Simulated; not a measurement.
## Compressing K2NaCrF6: a fit and a missing row

K2NaCrF6, Fm-3m, a = 8.426 Å. The structure is a COD entry; whether it is the stable form wasn't checked. The program: PBE+U, PAW, 420 eV, Γ-centred 6×6×6 mesh on 10 atoms, Gaussian smearing 0.02 eV; U_eff Cr 3.70 eV; collinear spin, largest moment 2.4 μB. Shape and atoms are relaxed at each volume; pressure is positive in compression.

```tsv
V (Å³/atom)	P (GPa)
13.159	7.51
13.607	?
14.056	3.06
14.505	1.39
14.953	0.01
15.402	-1.13
15.850	-2.07
16.449	-3.06
```

Task: Take V0 = 14.953 Å³/atom, count pressures from its P0 = 0.01 GPa, fit the third-order Birch–Murnaghan form to the other rows, and predict the missing pressure.

Result: With the Eulerian strain f = ½[(V0/V)^(2/3) − 1] and y = (P − P0)/[3f(1 + 2f)^(5/2)], the form is the line y = B0 + 1.5 B0 (B0′ − 4) f. Rows (f, y): 0.04447, 45.4; 0.02105, 43.6; 0.01024, 42.7; -0.00977, 40.9; -0.01905, 40.1; -0.03080, 38.9. Means f = 0.002690, y = 41.933; Σ(Δf)² = 0.003889, ΣΔfΔy = 0.3355; the slope is their ratio. y = 41.70 + 86.28 f GPa, so B0 = 41.7 GPa and B0′ = 4 + 2 × (86.28)/(3 × 41.70) = 5.38. At V = 13.607, f = 0.03245, y = 44.50 and P = 5.08 GPa. The run gave 5.08 GPa, the same to the digits shown.

The state reached may not be the lowest one. The cell holds one magnetic atom, so it can only be ferromagnetic; an antiferromagnetic order may lie lower.

Wall times with 10 atoms in the input, where recorded: PBE+U relaxation (7 runs), 61 to 86 s each; PBE+U cell relaxation, 3.2 min. They ran on 2 threads (processor not recorded). Launch command: `dft run input.yaml --threads 2 --pin off --max-ram 5120MiB --backend cpu --events-out ev --progress --plain --runs-dir out`. The times give a sense of scale, and aren't a controlled comparison. The program was a development build.
